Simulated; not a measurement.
**NaLiTi₃O₇, one structure, two calculations**

Cell: a computed structure from the Materials Project (it need not be an observed phase).

```cif
data_NaLiTi3O7
_symmetry_space_group_name_H-M 'Fmmm'
_symmetry_Int_Tables_number 69
_cell_length_a 5.7704
_cell_length_b 11.3354
_cell_length_c 16.6403
_cell_angle_alpha 90.000
_cell_angle_beta 90.000
_cell_angle_gamma 90.000
loop_
_atom_site_label
_atom_site_type_symbol
_atom_site_symmetry_multiplicity
_atom_site_Wyckoff_symbol
_atom_site_fract_x
_atom_site_fract_y
_atom_site_fract_z
Na Na 8 h 0.5000 0.6307 0.5000
Li Li 8 i 0.5000 0.5000 0.6835
Ti5 Ti 8 f 0.7500 0.7500 0.7500
Ti7 Ti 16 m 0.5000 0.8730 0.6089
O11 O 16 m 0.5000 0.6339 0.7640
O15 O 16 j 0.7500 0.7500 0.6317
O19 O 16 n 0.2238 0.5000 0.6059
O23 O 8 h 0.5000 0.8342 0.5000
```

One atom of each set is listed; the run and its k-mesh use a cell of 24 atoms with edges of 10.07, 8.81, 6.36 Å.

First run. Computed with an electronic-structure code: DFT, PBE, plane waves and PAW, scalar-relativistic, 420 eV cutoff, Γ-centred 4×4×4 k-points, Fermi–Dirac smearing 0.02 eV.

| site | V_zz (10²¹ V/m²) | η |
| --- | --- | --- |
| Na | -0.58 | 0.21 |
| Li | -0.085 | 0.69 |
| Ti5 | 1.62 | 0.04 |
| Ti7 | -1.42 | 0.47 |
| O11 | -0.50 | 0.81 |
| O15 | 1.81 | 0.08 |
| O19 | 1.13 | 0.89 |
| O23 | -1.85 | 0.88 |

Second run. The same atoms and settings, except that the functional is r2SCAN and the cutoff is 500 eV.

Q: Given the first result, estimate the second.

A: 

| site | V_zz | η | change of V_zz |
| --- | --- | --- | --- |
| Na | -0.66 | 0.19 | -0.08 |
| Li | -0.085 | 0.73 | 0.00 |
| Ti5 | 1.60 | 0.08 | -0.02 |
| Ti7 | -1.40 | 0.45 | +0.02 |
| O11 | -0.44 | 0.40 | +0.06 |
| O15 | 1.85 | 0.08 | +0.04 |
| O19 | -1.20 | 0.86 | – |
| O23 | -2.02 | 0.98 | -0.17 |

The largest change of V_zz along a kept axis is on O23, from -1.85 to -2.02. In per cent, |V_zz| changes by +14 on Na, -1 on Ti, +3 to +9 on O (all sites that start above 0.5, bar those whose gradient vanishes or changes sign or whose main axis turns by over 40°). Where |V_zz| stays above 0.1 and the axes keep their order, η moves most on O11, from 0.81 to 0.40. On O19 the largest principal value lies along another axis in the second run, so the two V_zz can't be compared directly.

With these PAW files V_zz is typically within 2 to 3 % of all-electron values, but misses above 10 % occur on Li.
For the second run: At this cell the r2SCAN pressure is -6 GPa, so with r2SCAN the cell would shrink if it were relaxed. The entry's cell may itself be off. The largest force is 0.4 eV/Å, so the atoms aren't at the calculated equilibrium and relaxing them would move these values.

Time and hardware: of two timed runs behind this (inputs of 24 atoms), the shorter took 25 s of wall time and the longer 70 s, on one thread of AMD EPYC 9R45 (Zen 5). Launch command: `dft run input.yaml --threads 1 --pin off --max-ram 2560MiB --backend cpu --events-out ev --progress --plain --runs-dir out`. The hosts were shared, so the times are rough. The program was a development build.
